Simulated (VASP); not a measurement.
Wanted: the native input for a VASP 6.6.1 run.

```yaml
Task: relaxation of cell and atoms
Functional: PBEsol
Dispersion: D3
Potentials_or_basis: VASP PAW PBE potentials, release 64 (As, Ga_d)
Cutoff: 600 eV
k_mesh: 8 × 8 × 4
Occupations: fermi-dirac, width 0.05 eV
Spin: no spin polarisation
Further_INCAR_settings: ALGO = Fast; EDIFF = 1e-06; IBRION = 2; EDIFFG = -0.005; NSW = 60; ISIF = 3
```

The structure of GaAs lies in POSCAR:

```
GaAs
1.0
    3.9935904432      0.0000000000      0.0000000000
   -1.9967952216      3.4585507761      0.0000000000
    0.0000000000      0.0000000000      6.5861091900
As Ga
2 2
Direct
    0.6666666667      0.3333333333      0.8740159000
    0.3333333333      0.6666666667      0.3740159000
    0.6666666667      0.3333333333      0.4999841000
    0.3333333333      0.6666666667      0.9999841000
```

Measurements of this composition are mostly on another form, of space group No. 216.

One way to write it, as run:

INCAR

```
ALGO = Fast
EDIFF = 1E-6
EDIFFG = -0.005
ENCUT = 600
GGA = PS
IBRION = 2
ISIF = 3
ISMEAR = -1
IVDW = 11
LASPH = True
LCHARG = False
LREAL = False
LWAVE = False
NELM = 60
NSW = 60
PREC = Accurate
SIGMA = 0.05
```

KPOINTS

```
k-points
0
Gamma
  8 8 4
```

Potentials or basis: VASP PAW PBE potentials, release 64 (As, Ga_d).

Run with:

```sh
$ cat potpaw_PBE.64/As/POTCAR potpaw_PBE.64/Ga_d/POTCAR > POTCAR
$ mpirun -np 1 vasp_std > vasp.out
```

It gave:

```
Relaxed volume                         : 22.32 Å³/atom
Relaxed cell                           : a = 3.967 Å, b = 3.967 Å, c = 6.550 Å, α = 90.00°, β = 90.00°, γ = 120.00°
Space group after relaxing (to 0.05 Å) : P6_3mc (No. 186)
Energy gained by relaxing              : 2.0 meV/atom
Ionic steps                            : 8
Pressure after relaxing                : 0.0 GPa
Largest force after relaxing           : 0.003 eV/Å
Band gap on the k mesh                 : 0.54 eV, direct
Dispersion energy per atom             : -0.182 eV
```

Caveat: the PAW data sets were made with another functional, which shifts forces and pressure a little.

It took 4.4 min on 1 thread of Intel(R) Xeon(R) Platinum 8488C (Sapphire Rapids) (shared host), peak memory 0.28 GiB.
